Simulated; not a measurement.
# Ge (Cmcm): further runs

The runs below take Ge through relaxation of cell and atoms, with BLYP, r2SCAN.

Program: an electronic-structure code. These are calculated values, not measurements. Logs are shortened: lines on timing, memory, paths and dates and some standing lists are left out, and cuts for length are marked.

### 1 The structure

The structure is orthorhombic, space group Cmcm (No. 63). Conventional cell: a = 2.976 Å, b = 5.189 Å, c = 4.728 Å, α = 90.00°, β = 90.00°, γ = 90.00°. Ge (site symmetry m2m) is surrounded by 12 Ge at 2.92 to 2.99 Å.

This isn't the form of Ge at room conditions, which is diamond.

### 2 Relaxation of cell and atoms, BLYP

input.yaml

```yaml
crystal:
  lattice:
    - [1.488052925, -2.59468961, 0.0]
    - [1.488052925, 2.59468961, 0.0]
    - [0.0, 0.0, 4.72759579]
  atoms:
    - { symbol: Ge, position: [0.33344663, 0.66655337, 0.25] }
    - { symbol: Ge, position: [0.66655337, 0.33344663, 0.75] }
hamiltonian:
  xc: blyp
  pseudopotentials: { kind: paw }
kpoints:
  mp_grid: { grid: [10, 10, 6] }
scf:
  occupations: { method: fermi_dirac, width: 0.05 }
output:
  forces: true
  stress: true
  eigenvalues: true
  write_density: true
  write_potential: true
  elf: true
  volumetric_format: npy
relax:
  f_tol: 0.01
  max_steps: 40
  cell: { stress_tol: 0.05 }
```

Potentials or basis: built-in PAW.

Command:

```console
dft run input.yaml --threads 2 --pin off --max-ram 5632MiB --backend cpu --events-out ev --progress --plain --runs-dir out
```

The program printed:

```text
Warning: RAYON_NUM_THREADS=2 ignored (pool sized by the plan → 2); use --threads N
Engine: dft, x86_64-unknown-linux-gnu
Pseudopotentials: kind: paw
Pseudopotential: Ge, paw, valence charge 14, recommended cutoff 420 eV (normal), Ge.paw
Functional definition: BLYP
  parameter beta = 0.0042
  parameter a = 0.04918
  parameter b = 0.132
  parameter c = 0.2533
  parameter d = 0.349
  exchange = b88_x(beta = beta)
  correlation = lyp_c(a = a, b = b, c = c, d = d)
Crystal: 2 atoms, lattice volume = 36.507 Å³
Basis set: ecut = 420 eV, 695 PW (Γ), exchange–correlation on 40×40×64 points (8 copies of the dense FFT grid, shifted against one another)
Bands: 18, of which v1, the nominal top of the filled ones, is band 14 counted from 1 (13 counted from 0)
Symmetry: 8 space group operations
Space group: Cmcm (ITA 63), of the structure as read, at distance tolerance 3.3e-5 Å
k-points: 124 of 600
Non-local potential: Ge, projectors of the file, l = 0: 2, l = 1: 2, l = 2: 3, l = 3: 1
PAW form: soft (Blöchl's): semilocal exchange-correlation on the pseudo side does not see the compensation charge
PAW frozen core: Ge, regenerated for the run's functional, and the local potential with it (the file was generated under x = pbe(κ = 0.804, μ = 0.2195149727645171), c = pbe(β = 0.06672455060314922))
PAW one-centre angular grid: Ge, 590 points (default); XC on 64 Gauss nodes
Initial density: superposition of atomic densities (neutral atoms: chi_scale 0, normalization atom), corrected by the library's trained network
Initial wavefunctions: pseudopotential atomic-orbital guess
Functional: x = b88, c = lyp
SCF iter   1: F=—  HF=-8609.235611 eV  |F-HF|=—  |Δ(HF+E_count)|=         —  Δρ=8.97e-3  dr2=2.26e-2  ethr=1.77e-3  ⟨swp⟩=5.0  Hψ=9142  notcnv=0
preconditioner: auto → none  [metal: Δε(μ)=0.019 eV  Ē_g=23.274 eV  σ=0.050 eV  W_gap=0.09  n_scr=8 (ndim 8)  ℏωp=32.5 eV  f_vac=0.000  D(μ)=1.03/eV (n_scr^D=2)  sad-step TF]
SCF iter   2: F=—  HF=-8609.231451 eV  |F-HF|=—  |Δ(HF+E_count)|=   4.16e-3  Δρ=5.76e-3  dr2=1.10e-2  ethr=8.07e-5  ⟨swp⟩=1.2  Hψ=3265  notcnv=0
SCF iter   3: F=—  HF=-8609.229269 eV  |F-HF|=—  |Δ(HF+E_count)|=   2.18e-3  Δρ=6.18e-4  dr2=8.36e-5  ethr=3.92e-5  ⟨swp⟩=2.0  Hψ=3168  notcnv=0
SCF iter   4: F=—  HF=-8609.229147 eV  |F-HF|=—  |Δ(HF+E_count)|=   1.22e-4  Δρ=3.17e-4  dr2=1.44e-5  ethr=2.99e-7  ⟨swp⟩=2.0  Hψ=3939  notcnv=0
SCF iter   5: F=—  HF=-8609.229137 eV  |F-HF|=—  |Δ(HF+E_count)|=   1.03e-5  Δρ=5.70e-5  dr2=8.27e-7  ethr=5.15e-8  ⟨swp⟩=2.0  Hψ=3939  notcnv=0
SCF iter   6: F=-8609.229138 eV  HF=-8609.229138 eV  |F-HF|=1.34e-8  |Δ(HF+E_count)|=   1.03e-6  Δρ=9.50e-6  dr2=1.56e-8  ethr=3.57e-10  ⟨swp⟩=9.2  Hψ=14936  notcnv=0
SCF 1 converged in 6 iterations: F = -8609.229138 eV  dr2 = 1.56e-8
relax step   1: F+E_penalty+E_count = -8609.22913790 eV  Δ(F+E_penalty+E_count) = +0.000e0 eV  max|allowed force component| = 4.801e-4 eV/Å  Δτ_max = 0.0000 Å  P = +11.307 GPa  Ω = 36.507 Å³  (6 SCF iters, dr2 threshold 1.00e-7 eV, accepted)
Crystal: 2 atoms, lattice volume = 41.381 Å³
Basis set: ecut = 420 eV, 801 PW (Γ), exchange–correlation on 40×40×64 points (8 copies of the dense FFT grid, shifted against one another)
Initial density: handed on by an earlier stage of this run
Initial wavefunctions: those handed on with the density
iter 1 solved again at ethr=2.60e-6 eV; its pass at ethr=3.10e-3 eV (dr2=7.29e-4 eV) is discarded
SCF iter   1: F=—  HF=-8609.414214 eV  |F-HF|=—  |Δ(HF+E_count)|=         —  Δρ=1.74e-3  dr2=8.16e-4  ethr=2.60e-6  ⟨swp⟩=2.1  Hψ=14349  notcnv=0
preconditioner: auto → Kerker (q_TF=auto, 2.556 Å⁻¹)  [metal: Δε(μ)=0.030 eV  Ē_g=22.690 eV  σ=0.050 eV  W_gap=0.15  n_scr=10 (ndim 8)  ℏωp=30.5 eV  f_vac=0.000  D(μ)=1.08/eV (n_scr^D=2)]
SCF iter   2: F=—  HF=-8609.414456 eV  |F-HF|=—  |Δ(HF+E_count)|=   2.41e-4  Δρ=1.13e-3  dr2=3.52e-4  ethr=2.60e-6  ⟨swp⟩=2.0  Hψ=2835  notcnv=0
SCF iter   3: F=—  HF=-8609.414766 eV  |F-HF|=—  |Δ(HF+E_count)|=   3.11e-4  Δρ=2.02e-4  dr2=1.71e-5  ethr=1.26e-6  ⟨swp⟩=2.9  Hψ=4026  notcnv=0
SCF iter   4: F=—  HF=-8609.414727 eV  |F-HF|=—  |Δ(HF+E_count)|=   3.99e-5  Δρ=1.03e-4  dr2=5.08e-6  ethr=6.09e-8  ⟨swp⟩=2.0  Hψ=3966  notcnv=0
SCF iter   5: F=—  HF=-8609.414729 eV  |F-HF|=—  |Δ(HF+E_count)|=   2.41e-6  Δρ=2.77e-5  dr2=4.55e-7  ethr=1.81e-8  ⟨swp⟩=2.0  Hψ=3953  notcnv=0
SCF iter   6: F=-8609.414729 eV  HF=-8609.414729 eV  |F-HF|=1.41e-9  |Δ(HF+E_count)|=   9.03e-8  Δρ=5.61e-6  dr2=1.64e-8  ethr=7.14e-10  ⟨swp⟩=8.8  Hψ=16023  notcnv=0
SCF 2 converged in 6 iterations: F = -8609.414729 eV  dr2 = 1.64e-8
relax step   2: F+E_penalty+E_count = -8609.41472904 eV  Δ(F+E_penalty+E_count) = -1.856e-1 eV  max|allowed force component| = 3.794e-3 eV/Å  Δτ_max = 0.0006 Å  P = +1.804 GPa  Ω = 41.381 Å³  energy of the carried Pulay correction = -1.311e-3 eV  (6 SCF iters, dr2 threshold 2.00e-7 eV, accepted)
Crystal: 2 atoms, lattice volume = 42.448 Å³
[... 126 lines left out ...]
SCF 14 converged in 3 iterations: F = -8609.458947 eV  dr2 = 8.41e-8
relax step  14: F+E_penalty+E_count = -8609.45894694 eV  Δ(F+E_penalty+E_count) = -1.754e-4 eV  max|allowed force component| = 5.631e-7 eV/Å  Δτ_max = 0.0014 Å  P = +0.034 GPa  Ω = 42.881 Å³  energy of the carried Pulay correction = -2.763e-5 eV  (3 SCF iters, dr2 threshold 2.00e-7 eV, accepted)
Crystal: 2 atoms, lattice volume = 42.919 Å³
iter 1 solved again at ethr=4.48e-9 eV; its pass at ethr=3.10e-3 eV (dr2=1.25e-6 eV) is discarded
SCF iter   1: F=—  HF=-8609.458943 eV  |F-HF|=—  |Δ(HF+E_count)|=         —  Δρ=4.32e-5  dr2=1.09e-6  ethr=4.48e-9  ⟨swp⟩=2.1  Hψ=11921  notcnv=0
preconditioner: auto → Kerker (q_TF=auto, 2.541 Å⁻¹)  [metal: Δε(μ)=0.010 eV  Ē_g=22.565 eV  σ=0.050 eV  W_gap=0.05  n_scr=10 (ndim 8)  ℏωp=30.0 eV  f_vac=0.000  D(μ)=0.83/eV (n_scr^D=2)]
SCF iter   2: F=—  HF=-8609.458950 eV  |F-HF|=—  |Δ(HF+E_count)|=   6.08e-6  Δρ=2.96e-5  dr2=5.17e-7  ethr=3.89e-9  ⟨swp⟩=2.0  Hψ=3830  notcnv=0
SCF iter   3: F=—  HF=-8609.458950 eV  |F-HF|=—  |Δ(HF+E_count)|=   3.84e-8  Δρ=1.29e-5  dr2=9.05e-8  ethr=1.85e-9  ⟨swp⟩=2.0  Hψ=3962  notcnv=0
SCF iter   4: F=-8609.458950 eV  HF=-8609.458950 eV  |F-HF|=9.93e-10  |Δ(HF+E_count)|=   2.45e-8  Δρ=1.92e-6  dr2=8.69e-10  ethr=5.74e-11  ⟨swp⟩=5.0  Hψ=12379  notcnv=0
SCF 15 converged in 4 iterations: F = -8609.458950 eV  dr2 = 8.69e-10
relax step  15: F+E_penalty+E_count = -8609.45894952 eV  Δ(F+E_penalty+E_count) = -2.576e-6 eV  max|allowed force component| = 3.699e-5 eV/Å  Δτ_max = 0.0002 Å  P = -0.002 GPa  Ω = 42.919 Å³  energy of the carried Pulay correction = -3.459e-5 eV  (4 SCF iters, dr2 threshold 1.61e-8 eV, accepted)
iter 1 solved again at ethr=9.24e-8 eV; its pass at ethr=3.10e-3 eV (dr2=2.59e-5 eV) is discarded
SCF iter   1: F=—  HF=-8609.455336 eV  |F-HF|=—  |Δ(HF+E_count)|=         —  Δρ=6.09e-4  dr2=3.29e-6  ethr=9.24e-8  ⟨swp⟩=3.0  Hψ=14703  notcnv=0
SCF iter   2: F=—  HF=-8609.458022 eV  |F-HF|=—  |Δ(HF+E_count)|=   2.69e-3  Δρ=3.09e-4  dr2=8.45e-7  ethr=1.18e-8  ⟨swp⟩=1.8  Hψ=2407  notcnv=0
SCF iter   3: F=—  HF=-8609.458981 eV  |F-HF|=—  |Δ(HF+E_count)|=   9.59e-4  Δρ=1.91e-6  dr2=2.81e-10  ethr=3.02e-9  ⟨swp⟩=2.0  Hψ=2635  notcnv=0
SCF iter   4: F=—  HF=-8609.458981 eV  |F-HF|=—  |Δ(HF+E_count)|=   2.31e-8  Δρ=5.30e-7  dr2=1.03e-10  ethr=1.00e-12  ⟨swp⟩=5.6  Hψ=9898  notcnv=0
SCF iter   5: F=—  HF=-8609.458981 eV  |F-HF|=—  |Δ(HF+E_count)|=  4.91e-11  Δρ=3.37e-7  dr2=3.53e-11  ethr=1.00e-12  ⟨swp⟩=2.0  Hψ=3472  notcnv=0
SCF iter   6: F=-8609.458981 eV  HF=-8609.458981 eV  |F-HF|=3.64e-12  |Δ(HF+E_count)|=  5.82e-11  Δρ=5.80e-8  dr2=9.14e-13  ethr=1.00e-12  ⟨swp⟩=5.0  Hψ=8457  notcnv=0
SCF 16 converged in 6 iterations: F = -8609.458981 eV  dr2 = 9.14e-13
relax step  16: F+E_penalty+E_count = -8609.45898096 eV  Δ(F+E_penalty+E_count) = -3.144e-5 eV  max|allowed force component| = 3.686e-5 eV/Å  Δτ_max = 0.0000 Å  P = -0.004 GPa  Ω = 42.919 Å³  stress off target by 1.01e-2 GPa  SCF on the basis re-selected at this cell (its energy is not comparable with the rows above)  (6 SCF iters)
basis re-selected at this cell: Δ(F+E_penalty+E_count) = -3.144e-5 eV, ΔP = -0.002 GPa vs the last step (what re-selecting the basis moved, of the pressure what is left beyond the Pulay correction that the steps carried, after the strain that the cell walked since its last selection, with what the two solves' SCF thresholds leave and, on support functions, any second-order correction that the steps lacked; it is no measure of the basis error at this ecutwfc). This SCF's stress stands 1.01e-2 GPa from its target on what of the cell is left free (relax.cell.stress_tol is 5.00e-2 GPa) and its largest allowed force component is 3.69e-5 eV/Å (relax.f_tol is 1.00e-2 eV/Å): within both
SCF converged after 6 iterations
Free energy (F): -8609.458981 eV
Harris-Foulkes:  -8609.458981 eV  (|F-HF|=3.64e-12)
Internal energy: -8609.452091 eV  (E = F + TS)
E sigma→0 (E₀):  -8609.455536 eV
Entropy (-TS):   -0.006890 eV (-3.445 meV/atom)
Fermi energy:    9.715298 eV
--- Per-component energies (eV) ---
  E_band       = -264.421990
  E_kinetic    = 219.480387
  E_local      = -4465.692853  (includes V_loc(G=0)·N_el)
  E_nonlocal   = 819.714700
  E_hartree    = 1947.021877
  E_xc         = -147.927112
  E_vxc        = -124.014808  (∫ρ·V_xc dr)
  E_paw        = -4053.845738  (= ΣΔE_a)
  E_vpaw       = -607.953824  (= ΣTr[D̂ρ^β])
  E_aug_tail   = 0.000651  (compensation charges beyond the density's cutoff)
  E_ewald      = -2928.425340
  E_core_change = 0.221336  (= ΣΔE_core)
  E_smearing   = -0.006890  (= −TS)
  E_closure    = -0.000000  (closes the sum)
  Σ components = -8609.458981   (vs F -8609.458981, Δ=0.00e0)
--- Forces (eV/Å), atoms counted from 1 ---
  atom   1  Ge     0.00000000     0.00003686     0.00000000
  atom   2  Ge     0.00000000    -0.00003686     0.00000000
  max |Σ_I F_I| component: 0.00e0 eV/Å
--- Stress (GPa, compression-positive) ---
       -0.010033       0.000000       0.000000
        0.000000      -0.010118       0.000000
        0.000000       0.000000       0.008855
  P = ⅓ Tr σ = -0.0038 GPa (-0.038 kbar)
--- Band table (eV; the first three rows and the last of 124) ---
  k-point 0: bands = ["-15.1156", "-15.1044", "-15.0893", "-15.0889", "-15.0797", "-15.0772", "-15.0637", "-15.0545", "-15.0320", "-15.0111", "-2.4902", "1.5701", "4.9227", "15.2845", "16.0530", "16.9547", "17.2143", "18.4959"]
  k-point 1: bands = ["-15.1120", "-15.1028", "-15.0881", "-15.0841", "-15.0812", "-15.0780", "-15.0670", "-15.0530", "-15.0335", "-15.0163", "-2.3435", "0.9008", "5.8862", "15.4298", "15.5040", "16.1331", "17.1461", "18.1384"]
  k-point 2: bands = ["-15.1027", "-15.0984", "-15.0860", "-15.0854", "-15.0801", "-15.0761", "-15.0698", "-15.0489", "-15.0376", "-15.0307", "-1.9053", "-0.2102", "7.8726", "12.9087", "15.8551", "16.3535", "16.9467", "17.3511"]
  k-point 123: bands = ["-15.1119", "-15.1119", "-15.0744", "-15.0744", "-15.0575", "-15.0575", "-15.0410", "-15.0410", "-15.0212", "-15.0212", "2.3656", "2.3656", "6.1261", "6.1261", "12.9117", "12.9117", "13.6478", "13.6478"]
--- Relaxed structure (14 steps of the walk, 13 accepted, 2 SCFs on fresh bases) ---
  F+E_penalty+E_count = -8609.45898096 eV   max|allowed force component| = 3.686e-5 eV/Å   (the final SCF, on the basis selected at the relaxed cell)
  cell:  # Å, volume = 42.9193 Å³
    - [1.5345775578588332, -2.685248056263053, 0.0]
    - [1.5345775578588332, 2.685248056263053, 0.0]
    - [0.0, 0.0, 5.207739043376108]
  atoms:
    - { symbol: Ge, position: [0.2500332711277223, 0.7499667288722778, 0.25] }
    - { symbol: Ge, position: [0.7499667288722778, 0.2500332711277223, 0.7500000000000001] }
```

It took 25 s on 2 threads of Intel Xeon 6975P-C (Granite Rapids), shared host; peak memory 0.42 GiB.

What came out:

```yaml
Free_energy: -8609.4590 eV
Relaxed_volume: 21.46 Å³/atom
Relaxed_cell: a = 3.093 Å, b = 3.093 Å, c = 5.208 Å, α = 90.00°, β = 90.00°, γ = 120.51°
Space_group_after_relaxing_to_0.05_Å: Fmmm (No. 69)
Energy_gained_by_relaxing: 114.9 meV/atom
Ionic_steps: 15
Pressure_after_relaxing: 0.0 GPa
Band_gap_on_the_k_mesh: none (metal or under the smearing width)
```

Step by step:
```tsv
step	energy change (eV)	largest force (eV/Å)	volume (Å³)
1	0.0000	0.0005	36.51
2	-0.1856	0.0038	41.38
3	-0.1940	0.0055	42.45
4	-0.1954	0.0190	42.53
5	-0.1978	0.0471	42.84
6	-0.2057	0.0702	43.34
7	-0.2116	0.0457	43.55
8	-0.2208	0.0024	42.79
9	-0.2250	0.0032	42.73
10	-0.2254	0.0013	42.73
11	-0.2254	0.0002	42.72
12	-0.2296	0.0003	42.72
13	-0.2298	0.0000	42.88
14	-0.2298	0.0000	42.92
15	-0.2298	0.0000	42.92
```

Final structure:
```cif
data_structure
_symmetry_space_group_name_H-M 'P 1'
_symmetry_Int_Tables_number 1
_cell_length_a 3.0928
_cell_length_b 3.0928
_cell_length_c 5.2077
_cell_angle_alpha 90.000
_cell_angle_beta 90.000
_cell_angle_gamma 120.505
_cell_volume 42.92
loop_
_atom_site_label
_atom_site_type_symbol
_atom_site_fract_x
_atom_site_fract_y
_atom_site_fract_z
_atom_site_occupancy
Ge1 Ge 0.25003 0.74997 0.25000 1
Ge2 Ge 0.74997 0.25003 0.75000 1
```

Caveat: the volume moved by over 15 %; the plane-wave basis is chosen anew once the cell has moved, so the energies of steps on either side of that aren't comparable; the PAW data sets come from PBE, with cores solved anew for the run's functional, which leaves a small shift of forces and pressure.

### 3 Relaxation of cell and atoms, r2SCAN

input.yaml: that of step 2 with these lines changed.

```diff
@@ -9,3 +9,3 @@
 hamiltonian:
-  xc: blyp
+  xc: r2scan
   pseudopotentials: { kind: paw }
@@ -19,6 +19,2 @@
   eigenvalues: true
-  write_density: true
-  write_potential: true
-  elf: true
-  volumetric_format: npy
 relax:
```

Potentials or basis: built-in PAW.

Command:

```console
dft run input.yaml --threads 2 --pin off --max-ram 5632MiB --backend cpu --events-out ev --progress --plain --runs-dir out
```

It took 63 s on 2 threads of Intel Xeon 6975P-C (Granite Rapids), shared host; peak memory 0.52 GiB.

Results (log left out):

```yaml
Free_energy: -8605.0277 eV
Relaxed_volume: 18.65 Å³/atom
Relaxed_cell: a = 2.870 Å, b = 2.870 Å, c = 5.229 Å, α = 90.00°, β = 90.00°, γ = 119.99°
Space_group_after_relaxing_to_0.05_Å: P6/mmm (No. 191)
Energy_gained_by_relaxing: 179.6 meV/atom
Ionic_steps: 21
Pressure_after_relaxing: 0.0 GPa
Band_gap_on_the_k_mesh: none (metal or under the smearing width)
```

The path:
| step | energy change (eV) | largest force (eV/Å) | volume (Å³) |
| --- | --- | --- | --- |
| 1 | 0.0000 | 0.0020 | 36.51 |
| 2 | -0.0099 | 0.0009 | 38.07 |
| 3 | -0.0125 | 0.0024 | 37.52 |
| 4 | -0.0128 | 0.0038 | 37.40 |
| 5 | -0.0130 | 0.0062 | 37.35 |
| 6 | -0.0131 | 0.0090 | 37.37 |
| 7 | -0.0208 | 0.1668 | 37.84 |
| 8 | -0.1263 | 0.3012 | 37.96 |
| 9 | -0.2532 | 0.1936 | 37.98 |
| 10 | -0.3253 | 0.0671 | 37.64 |
| 11 | -0.3430 | 0.0304 | 37.80 |
| 12 | -0.3514 | 0.0068 | 37.01 |
| 13 | -0.3538 | 0.0020 | 37.39 |
| 14 | -0.3542 | 0.0005 | 37.54 |
| 15 | -0.3546 | 0.0001 | 37.43 |
| 16 | -0.3554 | 0.0016 | 37.34 |
| 17 | -0.3572 | 0.0077 | 37.04 |
| 18 | -0.3582 | 0.0008 | 37.33 |
| 19 | -0.3585 | 0.0001 | 37.30 |
| 20 | -0.3586 | 0.0001 | 37.30 |
| 21 | -0.3593 | 0.0002 | 37.30 |

Final structure:
```
Ge
1.0
     1.43516   -2.48544    0.00000
     1.43516    2.48544    0.00000
     0.00000    0.00000    5.22894
Ge
2
Direct
  0.49996 0.50004 0.25000
  0.50004 0.49996 0.75000
```

Levels at points of the mesh, in eV from the Fermi level:
```csv
k point,band 10,band 11,band 12,band 13,band 14,band 15,band 16,band 17,band 18
"(0.00, 0.00, 0.00)",-25.22,-13.93,-9.46,-6.26,7.94,8.39,8.40,11.06,11.91
"(0.00, 0.00, -0.50)",-25.27,-12.54,-12.54,-0.30,-0.30,9.73,9.73,9.74,9.74
"(0.00, -0.50, 0.00)",-25.13,-8.74,-5.99,-3.71,-2.48,-2.29,3.88,4.09,7.57
"(0.00, -0.50, -0.50)",-25.25,-7.36,-7.36,-4.68,-4.68,4.18,4.18,5.41,5.41
"(-0.50, -0.50, 0.00)",-25.13,-8.74,-5.99,-3.71,-2.48,-2.29,3.89,4.09,7.56
"(-0.50, -0.50, -0.50)",-25.25,-7.35,-7.35,-4.68,-4.68,4.18,4.18,5.41,5.41
```

Caveat: the plane-wave basis is chosen anew once the cell has moved, so the energies of steps on either side of that aren't comparable; the PAW data sets come from PBE, with cores solved anew for the run's functional, which leaves a small shift of forces and pressure.
